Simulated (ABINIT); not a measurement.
TlBr:

```xyz
2
Lattice="3.9800 0.0000 0.0000 0.0000 3.9800 0.0000 0.0000 0.0000 3.9800" Properties=species:S:1:pos:R:3 pbc="T T T"
Tl    0.0000    0.0000    0.0000
Br    1.9900    1.9900    1.9900
```

Base run:

* Program: ABINIT 10.8.3 (patched build)
* Functional: PBE
* Potentials or basis: SPMS NC PBE v1.0
* Cutoff: 381 eV
* k mesh: 4 × 4 × 4
* Occupations: fixed
* Spin: no spin polarisation

Its results: band gap on the k mesh 1.86 eV, direct; pressure 1.1 GPa.

Problem. After a change of settings the same cell gave: band gap on the k mesh 2.40 eV, direct; pressure -0.1 GPa. Which change was it?
A. functional from PBE to HSE06
B. functional from PBE to PBE0
C. functional from PBE to PBEsol

Solution. A.

HSE06 gives the wider gap, since exact exchange removes part of the self-interaction.

Caveats: spin-orbit coupling is left out, which as a rule narrows the gap of such compounds by several tenths of an eV; Libxc's HSE differs a little from that of other programs (some runs); the potentials were made for another functional, which shifts forces and pressure (some runs).

Wall times with 2 atoms in the input: PBE single point, 1.1 s; PBEsol single point, 1.1 s; HSE06 single point, 1.7 min; PBE0 single point, 1.9 min. They ran on 8 MPI ranks of Arm Neoverse V2. Launch command: `mpirun --bind-to none -np 8 abinit run.abi > log 2>&1`. This isn't a like-for-like benchmark. The hosts were shared, so the times are rough.
